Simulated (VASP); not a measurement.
A run of VASP 6.6.1 is set up as follows.

INCAR

```
PREC = Accurate
ENCUT = 600
EDIFF = 1E-6
ISMEAR = 1
SIGMA = 0.1
LREAL = F
LASPH = T
NELM = 80
ALGO = Normal
ISIF = 3
LWAVE = F
LCHARG = F
GGA = PS
IBRION = 2
NSW = 90
EDIFFG = -0.01
KPAR = 4
```

Contents of KPOINTS:

```
regular mesh
0
Gamma
  6 6 7
```

POSCAR

```
Zr5Ge3
1.0
    8.0772282356      0.0000000000      0.0000000000
   -4.0386141178      6.9950848442      0.0000000000
    0.0000000000      0.0000000000      5.6199341900
Zr Ge
10 6
Direct
    0.0000000000      0.7458894400      0.7500000000
    0.0000000000      0.2541105600      0.2500000000
    0.7458894400      0.7458894400      0.2500000000
    0.7458894400      0.0000000000      0.7500000000
    0.2541105600      0.2541105600      0.7500000000
    0.2541105600      0.0000000000      0.2500000000
    0.3333333300      0.6666666700      0.5000000000
    0.6666666700      0.3333333300      0.0000000000
    0.6666666700      0.3333333300      0.5000000000
    0.3333333300      0.6666666700      0.0000000000
    0.3880535100      0.0000000000      0.7500000000
    0.3880535100      0.3880535100      0.2500000000
    0.0000000000      0.6119464900      0.2500000000
    0.0000000000      0.3880535100      0.7500000000
    0.6119464900      0.6119464900      0.7500000000
    0.6119464900      0.0000000000      0.2500000000
```

Potentials or basis: VASP PAW PBE potentials, release 64 (Zr_sv, Ge_d).

Launch:

```bash
$ cat potpaw_PBE.64/Zr_sv/POTCAR potpaw_PBE.64/Ge_d/POTCAR > POTCAR
$ mpirun -np 4 vasp_std > vasp.out
```

(1) Predict the relaxed cell.

(2) Predict the relaxed volume.

(3) Predict the space group after relaxing (to 0.05 Å).

(4) Estimate the band gap on the k mesh.

Answers

(1) a = 8.015 Å, b = 8.015 Å, c = 5.557 Å, α = 90.00°, β = 90.00°, γ = 120.00°.

(2) 19.32 Å³/atom.

(3) P6_3/mcm (No. 193).

(4) none (metal or under the smearing width).

Caveat: the PAW data sets were made with another functional, which shifts forces and pressure a little.

Cost: the PBEsol cell relaxation behind this (16 atoms in its input) took 53 min of wall time on 4 MPI ranks of AMD EPYC 9R45 (Zen 5). The host was shared with other jobs.
